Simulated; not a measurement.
## 4 guesses for Hf3Te2 and where they end

Method: DFT PBE, scalar-relativistic, plane waves, PAW. Settings: cutoff 420 eV, Γ-centred meshes spaced at most about 0.3 Å⁻¹, and about 0.25 Å⁻¹ or finer for metals (2π included), Gaussian smearing. No spin polarisation in the final relaxations.

Each guess was relaxed in cell and atoms at zero pressure, within the symmetry of its start. All energies are static (0 K, no zero-point motion). Coordination counts Te atoms around Hf (those within 1.25 times the shortest such distance or 1.15 times the sum of covalent radii; the shortest distance is added where it is long for a bond; a slash parts the counts of unlike sites).

```csv
guess,made from,start group,V start (Å³/atom),end group,V end (Å³/atom),coordination at the end,gap on mesh (eV),E over the lowest end (meV/atom)
1,random cell,P31m,30.2,P-62m,25.1,Hf 4,0,423
2,a Materials Project cell,I4/mmm,25.4,I4/mmm,26.1,Hf 2/4,0,0
3,random cell,P4/mmm,28.2,P4/mmm,45.1,Hf 4/8 from 4.1 Å,0,1270
4,random cell,Pmmm,30.5,?,?,?,?,?
```

Guess 4 as it starts:

Space group Pmmm (No. 47). a = 4.523 Å, b = 5.286 Å, c = 6.382 Å, α = 90.00°, β = 90.00°, γ = 90.00°
```tsv
atom	site	symmetry	x	y	z
Hf	2m	m2m	0.0000	0.2603	0.0000
Hf	1h	mmm	0.5000	0.5000	0.5000
Te	2s	mm2	0.5000	0.0000	0.7167
```

Question: Fill in the missing row: what does this guess relax into, and where does it rank?

Answer: It ends in space group Pmmm (No. 47), with a = 3.540 Å, b = 5.653 Å, c = 6.538 Å, 26.2 Å³/atom and no gap. It lies 0.74 eV/atom over the lowest end, above guess 1 and below guess 3. Counting Te atoms around Hf, this end has Hf 4 and the lowest (guess 2) has Hf 2/4. This end holds Te–Te pairs (shortest 3.02 Å); in the lowest (guess 2) the shortest Te–Te distance is 3.71 Å.

```
CELL_PARAMETERS angstrom
3.53951 0.00000 0.00000
0.00000 5.65309 0.00000
0.00000 0.00000 6.53756
ATOMIC_POSITIONS crystal
Hf 0.00000 0.25766 0.00000
Hf 0.00000 0.74234 0.00000
Hf 0.50000 0.50000 0.50000
Te 0.50000 0.00000 0.73116
Te 0.50000 0.00000 0.26884
```

The zero of energy is the elements' standard structures at the same level; no fitted shifts are applied.

Question: Is the lowest end bound against the elements?

Answer: Yes: its formation energy is −0.60 eV/atom. A negative formation energy is needed for stability but isn't enough: competing phases decide.

Weakly bound directions are ill-defined at this level, which has no dispersion term (I4/mmm, P4/mmm), and this can change margins and order among such cells. Spin–orbit coupling, which can matter for Hf and Te, is left out. The reference form of Te is held partly by dispersion forces, which this level lacks. Cells relaxed within their symmetry can be saddle points. Some candidate types were left out of the draw beforehand, so a known form may be missing.

Time and hardware: 4 of the runs behind this (PBE cell relaxation; inputs of 5 atoms) needed 61 s to 7 min of wall time each, on one thread of Intel Xeon 6975P-C (Granite Rapids). Launch command: `dft run input.yaml --threads 1 --pin off --max-ram 2560MiB --backend cpu --events-out ev --progress --plain --runs-dir out`. The hosts were shared with other jobs. The program was a development build.
